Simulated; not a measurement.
## LaMgNi₄

Method: PBE, scalar-relativistic; collinear spin; PAW, 420 eV, Γ-centred 8×8×8 mesh, 0.05 eV Gaussian smearing. The datasets are the program's generated set soft_2.

```cif
data_structure
_symmetry_space_group_name_H-M 'F-43m'
_symmetry_Int_Tables_number 216
_cell_length_a 7.1459
_cell_length_b 7.1459
_cell_length_c 7.1459
_cell_angle_alpha 90.000
_cell_angle_beta 90.000
_cell_angle_gamma 90.000
_cell_volume 364.90
loop_
_atom_site_label
_atom_site_type_symbol
_atom_site_symmetry_multiplicity
_atom_site_Wyckoff_symbol
_atom_site_fract_x
_atom_site_fract_y
_atom_site_fract_z
_atom_site_occupancy
La1 La 4 a 0.00000 0.00000 0.00000 1
Mg1 Mg 4 c 0.25000 0.25000 0.25000 1
Ni1 Ni 16 e 0.12327 0.37673 0.87673 1
```

The chain of runs began from a structure of the Materials Project database, expanded in volume; all values here are this work's own. Such entries can be computed or ordered models and not known phases.

Magnetic state: ferromagnetic, site spin moments Ni 0.12 μB.

The cell above was scaled in volume, and the atoms were relaxed at each volume within its symmetry. Energies are counted from the cell above.

```csv
V (Å³/atom),ΔE (meV/atom),P (GPa),largest moment (μB)
14.37,17.4,7.0,0.11
14.60,9.0,4.9,0.12
14.90,2.2,2.3,0.12
15.20,0.0,0.0,0.12
15.51,2.0,-2.1,0.12
15.81,7.7,-3.9,0.13
16.27,22.4,-6.4,0.14
16.72,43.5,-8.4,0.15
```

**Question.** What do the points give for the equilibrium volume, the bulk modulus and its pressure derivative (third-order Birch–Murnaghan)?

**Answer.** V0 = 15.21 Å³/atom, B0 = 109 GPa, B0′ = 4.5.

B0·V0 = 109.1 GPa × 15.21 Å³ = 10.35 eV/atom sets the scale: near the minimum ΔE ≈ ½ B0 V0 x², with x = V/V0 − 1, and a pressure of 1.1 GPa squeezes the volume by about 1 %. At the ends of the curve: x = −5.5 % predicts 15.7 meV/atom and the run gives 17.4; x = +10.0 % predicts 51.7 meV/atom and the run gives 43.5. The lopsidedness is anharmonic: atoms resist being pushed together more than being pulled apart.

Scalar-relativistic only: spin–orbit splittings of the heavy atoms' levels are missing. The run wasn't fully tested for a lower electronic state. So small a moment in a metal hangs on mesh and smearing, and semilocal functionals can overstate it, so the real crystal may have none. Site moments are of spin, integrated over atomic spheres.

Timing: 8 of the runs behind this (inputs of 6 atoms) took 35 s to 2.1 min of wall time each (median 50 s), on 4 threads of Arm Neoverse N1. Launch command: `dft run input.yaml --threads 4 --pin off --max-ram 7168MiB --backend cpu --events-out ev --progress --plain --runs-dir out`. The hosts were shared with other jobs. The program was a development build.
